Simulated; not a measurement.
La on an In site in In2O3

Computed with a plane-wave PAW code (scalar-relativistic, PAW set soft_2): PBE, no spin polarisation, 420 eV cutoff, k-mesh 2×2×2 shifted by half a step.

The relaxed host crystal (Kohn–Sham gap 0.96 eV):

```
CELL_PARAMETERS angstrom
2.78762 1.60943 4.91903
-2.78762 1.60943 4.91903
0.00000 -3.21886 4.91903
ATOMIC_POSITIONS crystal
In 0.64280 0.64280 0.64280
In 0.85720 0.85720 0.85720
In 0.35720 0.35720 0.35720
In 0.14280 0.14280 0.14280
O 0.04657 0.75000 0.45343
O 0.75000 0.45343 0.04657
O 0.45343 0.04657 0.75000
O 0.95343 0.25000 0.54657
O 0.54657 0.95343 0.25000
O 0.25000 0.54657 0.95343
```

Supercell of 40 atoms, rows of the matrix [[-1,1,1],[1,-1,1],[1,1,-1]] times the cell vectors; La on an In site at (0.643, 0.643, 0.643) in fractions of the cell above. Atoms are relaxed at the host's cell.

Distances from the La atom (Å), by shell of the perfect crystal:

```
shell  perfect crystal  relaxed, charge 0
  3 O             2.16               2.29
  3 O             2.29               2.50
 1 In             3.16               3.37
 3 In             3.30               3.40
```

```csv
charge,gap of the cell on the mesh (eV),carriers
0,2.45,none in the bands
```

On this mesh the host's own supercell has a gap of 2.39 eV.

Formation energy of the neutral defect: -3.96 eV, taking atoms from and to the elements' standard states (no corrections for gases), so it belongs to those chemical potentials alone.

A negative value doesn't mean that the atoms enter by themselves: with the elements as reservoirs, compounds of them would form first.

Relaxed cell at charge 0:

```
In2O3 La_In charge 0
1.0
    -5.5752   -3.2189    4.9190
     5.5752   -3.2189    4.9190
     0.0000    6.4377    4.9190
La In O
1 15 24
Direct
  0.6280 0.6280 0.6280
  0.1419 0.1422 0.6425
  0.1422 0.6425 0.1419
  0.6425 0.1419 0.1422
  0.8561 0.8561 0.8561
  0.3531 0.3521 0.8620
  0.3521 0.8620 0.3531
  0.8620 0.3531 0.3521
  0.3565 0.3565 0.3565
  0.8609 0.8600 0.3529
  0.8600 0.3529 0.8609
  0.3529 0.8609 0.8600
  0.1426 0.1426 0.1426
  0.6454 0.6435 0.1399
  0.6435 0.1399 0.6454
  0.1399 0.6454 0.6435
  0.6027 0.2559 0.4027
  0.1008 0.7491 0.3956
  0.1034 0.2481 0.8988
  0.5987 0.7564 0.9032
  0.2559 0.4027 0.6027
  0.7564 0.9032 0.5987
  0.7491 0.3956 0.1008
  0.2481 0.8988 0.1034
  0.4027 0.6027 0.2559
  0.8988 0.1034 0.2481
  0.9032 0.5987 0.7564
  0.3956 0.1008 0.7491
  0.3767 0.7683 0.6004
  0.8998 0.2561 0.6017
  0.9013 0.7540 0.0979
  0.3978 0.2458 0.1053
  0.6004 0.3767 0.7683
  0.0979 0.9013 0.7540
  0.1053 0.3978 0.2458
  0.6017 0.8998 0.2561
  0.7683 0.6004 0.3767
  0.2458 0.1053 0.3978
  0.2561 0.6017 0.8998
  0.7540 0.0979 0.9013
```

Caveats: semilocal functionals make gaps too small, which shifts levels too; small supercell, so energies and levels can be off by tenths of an eV; the atoms kept the symmetry of the start, so a distorted state could lie lower.

Run times: 4 of the runs behind this (inputs of 10 to 40 atoms) took 2.6 to 55 s of wall time each, on 8 threads of Arm Neoverse V1. Of these: PBE single point (40 atoms), 2.6 s; PBE cell relaxation (10 atoms), 20 s; PBE relaxation (40 atoms), 55 s. Launch command: `dft run input.yaml --threads 8 --pin off --max-ram 16384MiB --backend cpu --events-out ev --progress --plain --runs-dir out`. The times give a sense of scale, and aren't a controlled comparison. The machines were shared, so the times are rough. The program was a development build.
